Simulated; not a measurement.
# CoCl2: the cost of one run

Method: DFT PBE+U, PAW, plane waves, scalar-relativistic; U − J = 2.5 eV on Co d.

## Step 1: The system as given

The structure is trigonal, space group R-3m (No. 166). The conventional cell has a = 3.553 Å, b = 3.553 Å, c = 17.359 Å, α = 90.00°, β = 90.00°, γ = 120.00°. Co (site symmetry -3m) has 6 Cl at 2.45 Å as nearest neighbours. Cl (site symmetry 3m) is surrounded by 3 Co at 2.45 Å.

Coordinates:

```cif
data_structure
_symmetry_space_group_name_H-M 'R-3m:H'
_symmetry_Int_Tables_number 166
_cell_length_a 3.5530
_cell_length_b 3.5530
_cell_length_c 17.3590
_cell_angle_alpha 90.000
_cell_angle_beta 90.000
_cell_angle_gamma 120.000
_cell_volume 189.78
loop_
_atom_site_label
_atom_site_type_symbol
_atom_site_symmetry_multiplicity
_atom_site_Wyckoff_symbol
_atom_site_fract_x
_atom_site_fract_y
_atom_site_fract_z
_atom_site_occupancy
Co1 Co 3 a 0.00000 0.00000 0.00000 1
Cl1 Cl 6 c 0.33333 0.66667 0.25580 1
```

In tables a label like Cl3 counts atoms in the order of input.yaml; a structure file may count by element.

In a fixed run the two spins have Fermi levels of their own, and the moment is shared at the start among the d and f atoms with one sign. No search for lower states follows.

Site moments are integrals over atomic spheres and don't add up to the total.

## Step 2: Usual moment, free total moment

input.yaml reads:

```yaml
crystal:
  lattice:
    - [1.77650038, 1.02566297, 5.78633]
    - [-1.77650038, 1.02566297, 5.78633]
    - [0.0, -2.05132594, 5.78633]
  atoms:
    - { symbol: Co, position: [0.0, 0.0, 0.0], spin: 3.0 }
    - { symbol: Cl, position: [0.58913333, 0.58913333, 0.58913333] }
    - { symbol: Cl, position: [0.41086667, 0.41086667, 0.41086667] }
magnetization:
  spin_polarized: true
hamiltonian:
  xc: pbe
  pseudopotentials: { kind: paw }
  hubbard: { sites: [{ species: Co, l: d, u_eff: 2.5 }] }
basis:
  ecutwfc: 420
kpoints:
  mp_grid: { grid: [8, 8, 8] }
scf:
  occupations: { method: fermi_dirac, width: 0.05 }
  lower_state_search: "off"
output:
  forces: true
  stress: true
```

What time and memory should one allow on 2 threads of an Arm CPU, shared host?

About 8.5 s, with a peak of 0.46 GiB.
